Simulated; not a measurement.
# One structure, 3 elements: BeTe, MgTe, BaTe

Plane-wave DFT with scalar-relativistic PAW potentials, cutoff 420 eV, Γ-centred meshes chosen by cell and gap, Gaussian smearing with energies taken to zero width. Every cell was relaxed (cell and atoms) in a run of its own, within the symmetry of its start. Functional: PBEsol.

All members share space group P6_3/mmc and the same sites; only the element on one set of sites changes (Be, Mg, Ba). Members needn't be the stable form of their composition. Energies over the elements, where given, are against the elements' standard states in the same functional (H₂, N₂, O₂ and halogens uncorrected, Hg as a solid). The first member:

Space group P6_3/mmc (No. 194). a = 3.802 Å, b = 3.802 Å, c = 5.978 Å, α = 90.00°, β = 90.00°, γ = 120.00°
```csv
atom,site,symmetry,x,y,z
Be,2a,-3m.,0.0000,0.0000,0.5000
Te,2c,-6m2,0.3333,0.6667,0.2500
```

| compound | V (Å³/atom) | a (Å) | c (Å) | gap on mesh (eV) | energy over elements (eV/atom) |
| --- | --- | --- | --- | --- | --- |
| BeTe | 18.71 | 3.802 | 5.978 | 0.00 | 0.078 |
| BaTe | 42.37 | 4.810 | 8.460 | 1.59 | -1.716 |

**Question.** Predict the member with Mg.

**Answer.** V (Å³/atom) 25.79, a (Å) 4.183, c (Å) 6.808, gap on mesh (eV) 0.83, energy over elements (eV/atom) -0.843. Interpolating linearly in period between Be and Ba would give 24.62 Å³/atom (4.5 % too small), with -0.371 eV/atom over the elements. Over the whole series the volume grows at each step down the group; a gap opens only for Mg, Ba (gaps under about 0.1 eV aren't resolved; a zero can be real, or an error of the semilocal functional, which closes small gaps); binding against the elements strengthens.

Spin-orbit coupling is left out, which matters for the bands of heavy elements.

Cost: 7 timed runs behind this took 0.89 to 52 s of wall time each (median 5.5 s), on 1 to 4 threads of Arm Neoverse N1 or Arm Neoverse V1 (where recorded). Launch command of the longest: `dft run input.yaml --threads 1 --pin off --max-ram 2560MiB --backend cpu --events-out ev --progress --plain --runs-dir out`. Some hosts were shared, so the times are rough. The program was a development build.
